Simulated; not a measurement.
# Notes on K₂CO₃

```yaml
crystal:
  lattice:
    - [5.72322, 0.00000, 0.00000]
    - [2.86161, -5.00214, 0.00000]
    - [0.83802, 0.00000, -7.02784]
  atoms:
    - { symbol: O, position: [0.20200, 0.59600, 0.25000] }
    - { symbol: O, position: [0.79800, 0.40400, 0.75000] }
    - { symbol: K, position: [0.33200, 0.33600, 0.75000] }
    - { symbol: K, position: [0.66800, 0.66400, 0.25000] }
    - { symbol: O, position: [0.57300, 0.21000, 0.29300] }
    - { symbol: O, position: [0.21700, 0.21000, 0.20700] }
    - { symbol: O, position: [0.42700, 0.79000, 0.70700] }
    - { symbol: O, position: [0.78300, 0.79000, 0.79300] }
    - { symbol: K, position: [0.00000, 0.00000, 0.50000] }
    - { symbol: K, position: [0.00000, 0.00000, 0.00000] }
    - { symbol: C, position: [0.33300, 0.33400, 0.25000] }
    - { symbol: C, position: [0.66700, 0.66600, 0.75000] }
```

Level: r2SCAN, no spin polarisation; 500 eV; 5×5×4 Γ-centred mesh; fermi-dirac occupations (width 0.0465 eV); the program, fixed geometry.

**Forces.** The largest is on O5 (and as large on other atoms): 1.94 eV/Å, components (1.64, 0.92, -0.47). It makes 179° with the line to a nearest neighbour, C11 at 1.26 Å, pointing away from it.
**Band edges.** Within 0.7 eV of the edges, the states project mainly on O p (99 %) below the gap and on K s (71 %) and O s (13 %) above it.
**Stress.** The pressure is 0.7 GPa (compression positive), so with the atoms held at these fractions the cell would first expand; the forces are large, so a full relaxation may end otherwise. The principal stresses -2.0, 0.1, 3.9 GPa differ, so its shape would change too.
**Electronic structure.** The gap is 4.00 eV, direct at the points sampled. A semilocal functional usually gives too small a gap.
**Formation energy.** -1.89 eV an atom against the elements' usual phases (free molecules for gases, crystals otherwise, with no correction for O₂ or N₂), so it is bound against them; other compounds may still compete. Relaxing would lower it.

Origin: a database entry at a rescaled volume. Caveats: atoms or cell far from equilibrium.

The run behind this (12 atoms in its input) took 87 s on one thread (processor not recorded). The program was a development build.
